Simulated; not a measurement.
## Barrier of one jump, Si in SiRu

The calculation used DFT PBE, scalar-relativistic, plane waves, PAW. Settings: 420 eV cutoff, 4×4×4 k-mesh, shifted by half a step, Gaussian smearing of 0.10 eV, no spin polarisation.

Host crystal, relaxed:

```
Si Ru
1.0
     2.93597    0.00000    0.00000
     0.00000    2.93597    0.00000
     0.00000    0.00000    2.93597
Si Ru
1 1
Direct
  0.50000 0.50000 0.50000
  0.00000 0.00000 0.00000
```

In a supercell of 16 host sites, interstitial Si hops to an equivalent place, moving 0.79 Å between the relaxed ends. Climbing-image nudged elastic band at fixed cell with images 0 (start) to 6 (end), the path measured over all atoms, converged to 0.05 eV/Å; the order of the saddle wasn't checked, and the small cell leaves errors of about a tenth of an eV.

Supercell rows in host cell vectors: 0 2 0; 0 0 -2; -2 0 0. Si was set at (0.000, 0.250, 0.500) of the host cell.

At the relaxed start Si has 1 Si at 2.14 Å, 2 Ru at 2.23 Å, 1 Si at 2.26 Å, 2 Ru at 2.29 Å.

(1) What barrier does the band give, and what surrounds the atom at the top?

## Answers

(1) 0.62 eV at image 3, where Si has 2 Si at 2.01 Å, 2 Ru at 2.12 Å, 2 Ru at 2.41 Å, 2 Si at 2.81 Å.

Cost: 1 run of about 54 core-minutes, on Arm Neoverse V2 (shared hosts).